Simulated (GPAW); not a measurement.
Here is a GPAW 26.7.0 calculation.

The input run.py:

```python
from ase import Atoms
from ase.dft.bandgap import bandgap
from ase.io import write
from ase.units import Bohr, GPa
from gpaw import GPAW, PW
from gpaw.elf import elf_from_dft_calculation

atoms = Atoms(['Lu', 'C', 'C'],
              cell=[[-1.782956, 1.782956, 3.02895],
                    [1.782956, -1.782956, 3.02895],
                    [1.782956, 1.782956, -3.02895]],
              scaled_positions=[[0.0, 0.0, 0.0],
                                [0.392063, 0.392063, 0.0],
                                [0.607937, 0.607937, 0.0]],
              pbc=True)

calc = GPAW(mode=PW(800),
            xc='PBE',
            kpts={'size': (10, 10, 10), 'gamma': True},
            occupations={'name': 'fermi-dirac', 'width': 0.05},
            nbands=32,
            convergence={'density': 1e-05, 'energy': 1e-05},
            maxiter=150,
            txt='gpaw.txt')
atoms.calc = calc
energy = atoms.get_potential_energy()
forces = atoms.get_forces()
stress = atoms.get_stress()
calc.write('gs.gpw')
write('result.traj', atoms)
print(f'Energy: {energy:.6f} eV')
print('Forces (eV/A):')
print(forces.round(4))
print('Stress (GPa):', (stress / GPa).round(3))
print('Fermi level:', round(calc.get_fermi_level(), 4), 'eV')
print(f'Gap: {bandgap(calc)[0]:.4f} eV, direct: {bandgap(calc, direct=True)[0]:.4f} eV')

# fields on the real-space grid
write('density.cube', atoms, data=calc.get_pseudo_density() * Bohr**3)
write('potential.cube', atoms, data=calc.get_electrostatic_potential())
write('elf.cube', atoms, data=elf_from_dft_calculation(calc).data)
```

Potentials or basis: GPAW PAW data sets (gpaw-data 1.2.1), pw.

The run is started by

```console
$ OMP_NUM_THREADS=1 python run.py
```

Q: Predict the largest force.

A: 0.013 eV/Å.

Q: Predict the band gap on the k mesh.

A: None (metal or under the smearing width).

Q: What does it give for the pressure?

A: -0.2 GPa.

Stress tensor (GPa, compression positive):
```
 0.17  0.00  0.00
 0.00  0.17  0.00
 0.00  0.00 -0.83
```

Caveat: one-centre terms of the f shell are cut off. Spin-orbit coupling is left out, which matters for the levels of Lu.

The PBE single point behind this (3 atoms in its input) took 2.1 min of wall time on one thread of Intel Xeon Platinum 8488C (Sapphire Rapids). The host was shared with other jobs, which can slow a run.
